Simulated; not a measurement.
CuO (Tenorite):

```
Cu O
1.0
     2.34185   -1.71130    0.00000
     2.34185    1.71130    0.00000
    -0.85003    0.00000    5.05787
Cu O
2 2
Direct
  0.50000 0.00000 0.50000
  0.00000 0.50000 0.00000
  0.41840 0.58160 0.75000
  0.58160 0.41840 0.25000
```

Base run:

- Program: an electronic-structure code
- Functional: PBE
- Potentials or basis: NC
- Cutoff: 1252 eV
- Density cutoff: 5007 eV
- k mesh: 10 × 10 × 5
- Occupations: fermi-dirac, width 0.05 eV
- Spin: no spin polarisation

Its results: band gap on the k mesh none (metal or under the smearing width); pressure 5.8 GPa; largest force 0.253 eV/Å.

The run is repeated on the same cell with these changes: functional from PBE to PBEsol; potentials or basis from NC to JTH PAW; cutoff from 1252 eV to 1380 eV; density cutoff from 5007 eV to 5520 eV. What comes out?

Band gap on the k mesh none (metal or under the smearing width); pressure -2.4 GPa; largest force 0.348 eV/Å.

Caveats: the run has no spin polarisation; semilocal functionals often make such compounds metallic where correlation or magnetic order opens a gap, which also shifts bond lengths.

Not every run made on this cell is shown here.

Wall time of the runs with 4 atoms in the input: PBE band structure, 8.9 s on 2 threads of AMD EPYC 9R45 (Zen 5); PBEsol single point, 19 s on 2 threads of Arm Neoverse V2. Each time covers all that its run computed. The hosts were shared with other jobs. The program was a development build.
